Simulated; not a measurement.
# CuPd: the effect of functional

Crystal: CuPd.

```
CELL_PARAMETERS angstrom
1.35458 0.78207 4.21895
-1.35458 0.78207 4.21895
0.00000 -1.56413 4.21895
ATOMIC_POSITIONS crystal
Pd 0.50000 0.50000 0.50000
Cu 0.00000 0.00000 0.00000
```

The cell comes from a database or a generator and needn't be the stable form of this composition.

Alike in all runs:

```yaml
Program: an electronic-structure code
Task: band structure
Potentials_or_basis: all-electron LAPW, scalar-relativistic
Cutoff: 286 eV (chosen from the basis error)
Basis_error_allowed: 0.001 eV/atom
k_mesh: 11 × 11 × 11
Occupations: fermi-dirac, width 0.05 eV
Spin: no spin polarisation
```

```csv
functional,pressure (GPa)
PBEsol,-4.0
LDA,-9.9
r2SCAN,?
```

Question: What does the run with functional r2SCAN give?

Answer: Pressure -0.6 GPa.

Cost: 3 timed runs behind this (inputs of 2 atoms) needed 44 to 67 s of wall time each, on one thread of AMD EPYC 7R43 (Zen 3) or Intel Xeon at 2.7 GHz. The hosts were shared, and the program was a development build.
